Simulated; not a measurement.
A plane-wave DFT run (scalar-relativistic PAW potentials unless the input names others): input and command.

```yaml
crystal:
  lattice:
    - [3.829202, 0.0, 0.0]
    - [0.0, 3.829202, 0.0]
    - [0.0, 0.0, 3.829202]
  atoms:
    - { symbol: Cr, position: [0.5, 0.0, 0.5], spin: 0.18 }
    - { symbol: Cr, position: [0.0, 0.5, 0.5], spin: 0.18 }
    - { symbol: Cr, position: [0.5, 0.5, 0.0], spin: 0.18 }
    - { symbol: Ga, position: [0.0, 0.0, 0.0] }
    - { symbol: "N", position: [0.5, 0.5, 0.5] }
basis:
  ecutwfc: 420
kpoints:
  mp_grid: { grid: [10, 10, 10] }
hamiltonian:
  xc: pbe
scf:
  max_iter: 100
output:
  forces: true
  eigenvalues: true
  stress: true
magnetization:
  spin_polarized: true
relax:
  adjacent_minimum: "off"
  f_tol: 0.005
  max_steps: 80
  cell: { stress_tol: 0.05 }
```

```bash
dft run input.yaml --threads 2 --pin off --max-ram 5120MiB --backend cpu --events-out ev --progress --plain --runs-dir out
```

Problem. Will this input run?

Solution. The program refuses it, because of no occupation method (scf.occupations: {"method": "gaussian", "width": 0.1} → not typed). With the sound run's settings it is accepted.

Abridged log:
```
Error: YAML parse error: `scf.occupations.method` is required: fixed only where the cell keeps a band gap throughout the run, explicit beside scf.occupations.values (under evaluate: without them), else a smearing such as fermi_dirac (scf.occupations.width is optional; its entry in the input reference gives the default)
```

Cost: 1 run of about 0.0092 core-minutes, on Arm Neoverse V1 (shared hosts).